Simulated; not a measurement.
**Strain response of HgO**

Computed with DFT PBEsol, scalar-relativistic, plane waves, PAW. Settings: 420 eV cutoff, 12×12×8 k-mesh, Gaussian smearing of 0.10 eV, no spin polarisation.

Reference structure (relaxed):

```
Hg O
1.0
     3.37968    0.00000    0.00000
     0.00000    3.37968    0.00000
     0.00000    0.00000    4.94731
Hg O
2 2
Cartesian
  0.0000 0.0000 0.0000
  1.6898 1.6898 2.4737
  1.6898 1.6898 0.0000
  0.0000 0.0000 2.4737
```

Deformation: all cell vectors scaled alike, the atoms relaxed, all within the symmetry that the strain leaves. Energies are extrapolated to zero smearing.

Spin–orbit coupling is left out, which can shift energies with elements as heavy as these.

```csv
strain (%),ΔE (meV/atom),a (Å),b (Å),c (Å)
-6.0,247.5,3.177,3.177,4.650
-4.0,101.0,3.244,3.244,4.749
-2.0,23.2,3.312,3.312,4.848
+0.0,0.0,3.380,3.380,4.947
+2.0,19.6,3.447,3.447,5.046
+4.0,72.6,3.515,3.515,5.145
+6.0,151.0,3.582,3.582,5.244
```

(1) What stiffness (1/V) d²E/dε² at zero strain does a cubic fit over all points give?

Answers

(1) A cubic fit gives (1/V) d²E/dε² = 1258 GPa at zero strain (nine times the bulk modulus at fixed shape).

This rock-salt form isn't the usual stable structure of the compound.

Run times: 7 of the runs behind this (PBEsol single point; inputs of 4 atoms) took 7.4 to 11 s of wall time each (median 9.6 s), on one thread (processor not recorded). Launch command of the longest: `dft run input.yaml --threads 1 --pin off --max-ram 1331MiB --backend cpu --events-out ev --progress --plain --runs-dir out`. The program was a development build.
